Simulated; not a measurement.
Stoichiometric slabs of HfS (P-6m2 (No. 187)), cut along different planes. They are 9 to 12 Å thick, cut from the relaxed bulk and then relaxed; γ is the mean of both faces, φ the top face's.

Space group P-6m2 (No. 187). a = 3.399 Å, b = 3.399 Å, c = 3.451 Å, α = 90.00°, β = 90.00°, γ = 120.00°
| atom | site | symmetry | x | y | z |
| --- | --- | --- | --- | --- | --- |
| Hf | 1a | -6m2 | 0.0000 | 0.0000 | 0.0000 |
| S | 1f | -6m2 | 0.6667 | 0.3333 | 0.5000 |

Method: DFT PBE, scalar-relativistic, plane waves, PAW. Cutoff 420 eV, k spacing 0.19 to 0.25 Å⁻¹, dipole correction; spin where the bulk is magnetic.

| slab | cell (Å²) | γ as cut (J/m²) | γ relaxed (J/m²) | φ (eV) |
| --- | --- | --- | --- | --- |
| (100), Hf/S | 11.7 | 1.55 | 1.54 | 4.70 |
| (101), S/Hf | 15.4 | 1.69 | 1.57 | 3.48 |
| (110), HfS/HfS | 20.3 | 1.98 | 1.82 | 3.66 |
| (100), S/Hf | 11.7 | 2.97 | 2.76 | 6.26 |

Q: Estimate γ for (001), Hf/S (cell 10.0 Å², bulk gap 0.0 eV).

A: 2.16 J/m² as cut and 1.98 J/m² relaxed, number 4 from the lowest of the 5.

Q: Which of these faces must appear on a crystal's equilibrium shape?

A: By Wulff's rule each face lies at a distance from the centre in proportion to its γ, so the lowest, (100), Hf/S at 1.54 J/m², lies nearest and is sure to appear among those computed; areas also depend on angles and on how many equivalent faces there are.

Where a slab's two faces differ, γ is their mean, each face has its own, which moves with the chemical potentials, and such polar cuts usually reconstruct, which these small cells can't show; the order above holds for the means.

Spin-orbit coupling is left out, which matters for the bands of heavy elements.

Time and hardware: 17 of the runs behind this (inputs of 2 to 32 atoms) took 12 s to 30 min of wall time each (median 99 s), on 1 to 10 threads of various AMD EPYC, Arm Neoverse and Intel Xeon processors (where recorded). For example: PBE single point (9 runs, 2 to 14 atoms), 12 s to 5.8 min each on one thread; PBE cell relaxation (2 atoms), 92 s on one thread; PBE relaxation (5 runs, 8 to 14 atoms), 4.1 to 30 min each on one thread. This isn't a like-for-like benchmark. Some hosts were shared, and the program was a development build.
